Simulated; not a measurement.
Runs of the program on YSb. The structure is cubic, space group Fm-3m (No. 225). The conventional cell has a = 6.190 Å, b = 6.190 Å, c = 6.190 Å, α = 90.00°, β = 90.00°, γ = 90.00°. Sb (site symmetry m-3m) has 6 Y at 3.10 Å as nearest neighbours. Y (site symmetry m-3m) is surrounded by 6 Sb at 3.10 Å.

```tsv
task	level	cell	k mesh	cutoff (eV)	smearing	basis error allowed	mesh quality	gap on the mesh (eV)	pressure (GPa)	relaxed volume (Å³/atom)
single point	LDA	as given	8 × 8 × 8	182	gaussian 0.1 eV	0.001 eV/atom	not flagged	none	-3.9	-
band structure	PBE	as given	8 × 8 × 8	183	fermi-dirac 0.05 eV	0.001 eV/atom	not flagged	-	0.5	-
relaxation of cell and atoms	PBE+D3(BJ)	relaxed	8 × 8 × 8	-	fermi-dirac 0.05 eV	0.001 eV/atom	not flagged	-	0.0	28.74
single point	PBE	as given	8 × 8 × 8	183	gaussian 0.025 eV	0.001 eV/atom	not flagged	none	0.5	-
single point	PBE	as given	6 × 6 × 6	168	fermi-dirac 0.02 eV	0.002 eV/atom	coarse	none	0.6	-
single point	PBE	as given	8 × 8 × 8	183	gaussian 0.022 eV	0.001 eV/atom	not flagged	none	0.5	-
relaxation of cell and atoms	RPBE+D4	relaxed	8 × 8 × 8	-	fermi-dirac 0.05 eV	0.001 eV/atom	not flagged	-	0.0	(a)
band structure	LDA	as given	8 × 8 × 8	182	fermi-dirac 0.05 eV	0.001 eV/atom	not flagged	-	-3.9	-
band structure	PBEsol	as given	8 × 8 × 8	182	fermi-dirac 0.05 eV	0.001 eV/atom	not flagged	-	-2.1	-
single point	PBE	as given	6 × 6 × 6	154	fermi-dirac 0.03 eV	0.004 eV/atom	coarse	none	0.5	-
single point	PBE	as given	4 × 4 × 4	168	fermi-dirac 0.03 eV	0.002 eV/atom	coarse	-	0.6	-
single point	PBE	as given	8 × 8 × 8	183	gaussian 0.011 eV	0.001 eV/atom	not flagged	none	0.5	-
```

Alike in all rows: potentials or basis all-electron LAPW, scalar-relativistic; no spin polarisation.

Problem. Fill in the values left out.

Solution. (a) 28.79.

Caveats: some runs use coarse meshes; spin-orbit coupling is left out, which moves the levels of the heavy elements (some runs); the k mesh is thin for a metal, which can move the energy by tens of meV per atom (some runs).

A k mesh can miss the band edges, and the runs leave out spin-orbit coupling on Sb, Y.

A gap of «none» marks a metal or a gap under the smearing width.

Wall times with 2 atoms in the input: PBE single point (6 runs), 2 to 7 s each; LDA single point, 5 s; LDA band structure, 8.5 s; PBE band structure, 18 s; RPBE+D4 cell relaxation, 19 s; PBEsol band structure, 19 s; PBE+D3(BJ) cell relaxation, 44 s. They ran on one thread of various Arm Neoverse and Intel Xeon processors. Launch command: `dft run input.yaml --threads 1 --pin off --max-ram 3072MiB --backend cpu --events-out ev --progress --plain --runs-dir out`. Each time covers all that its run computed. The hosts were shared, and the program was a development build.
